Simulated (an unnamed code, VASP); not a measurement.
Given: the input of a run of the unnamed code on GeSe.

The input input.yaml:

```yaml
crystal:
  lattice:
    - [0.0, 2.8084536552, 2.8084536552]
    - [2.8084536552, 0.0, 2.8084536552]
    - [2.8084536552, 2.8084536552, 0.0]
  atoms:
    - { symbol: Se, position: [0.5, 0.5, 0.5] }
    - { symbol: Ge, position: [0.0, 0.0, 0.0] }
hamiltonian:
  xc: pbe
  pseudopotentials: { kind: paw }
kpoints:
  mp_grid: { grid: [8, 8, 8] }
scf:
  occupations: { method: fermi_dirac, width: 0.05 }
output:
  forces: true
  stress: true
  eigenvalues: true
```

Potentials or basis: unnamed-code PAW.

Command:

```console
$ dft run input.yaml --threads 1 --pin off --max-ram 3584MiB --backend cpu --events-out ev --progress --plain --runs-dir out
```

**Question.** Set up the same calculation for VASP 6.6.1. Potentials there: VASP PAW PBE potentials, release 64 (Se, Ge_d).

**Answer.** As run (the cutoff follows the program's own potentials):

The input INCAR:

```
SYSTEM = GeSe
ALGO = Normal
EDIFF = 1E-7
ENCUT = 520
GGA = PE
ISIF = 2
ISMEAR = -1
LASPH = .TRUE.
LCHARG = .TRUE.
LELF = .TRUE.
LREAL = .FALSE.
LVHAR = .TRUE.
LWAVE = .FALSE.
NBANDS = 17
NELM = 100
PREC = Accurate
SIGMA = 0.05
```

KPOINTS

```
k-points
0
G
  8 8 8
  0 0 0
```

The input POSCAR:

```
GeSe
1.0
    0.0000000000      2.8084536552      2.8084536552
    2.8084536552      0.0000000000      2.8084536552
    2.8084536552      2.8084536552      0.0000000000
Se Ge
1 1
Direct
    0.5000000000      0.5000000000      0.5000000000
    0.0000000000      0.0000000000      0.0000000000
```

Potentials or basis: VASP PAW PBE potentials, release 64 (Se, Ge_d).

Run with:

```sh
$ cat potpaw_PBE.64/Se/POTCAR potpaw_PBE.64/Ge_d/POTCAR > POTCAR
$ mpirun -np 1 vasp_std > vasp.out
```

Both were run:

|  | VASP | unnamed code | unnamed code less VASP |
| --- | --- | --- | --- |
| gap on the k mesh at the Fermi level (eV) | 0.14 | 0.14 | -0.002 |
| least direct gap on the mesh (eV) | 0.14 | 0.14 | -0.002 |
| pressure (GPa) | 1.5 | 1.5 | -0.05 |

The two sets of potentials don't hold the same shells in valence.

A k mesh can miss the band edges.

Time and hardware:

|  | unnamed code | VASP |
| --- | --- | --- |
| wall time | 1.1 s | not given |
| run on | 1 thread | 1 core |
| processor | Intel Xeon at 2.3 GHz | Intel Xeon Platinum 8488C (Sapphire Rapids) |
| launch command | `dft run input.yaml --threads 1 --pin off --max-ram 3584MiB --backend cpu --events-out ev --progress --plain --runs-dir out` | `mpirun -np 1 vasp_std > vasp.out` |

Each time is that of a single run on a host shared with other jobs, which can slow it. A run may also have computed things that aren't shown. The unnamed code was a development build. These times show the scale of the cost.
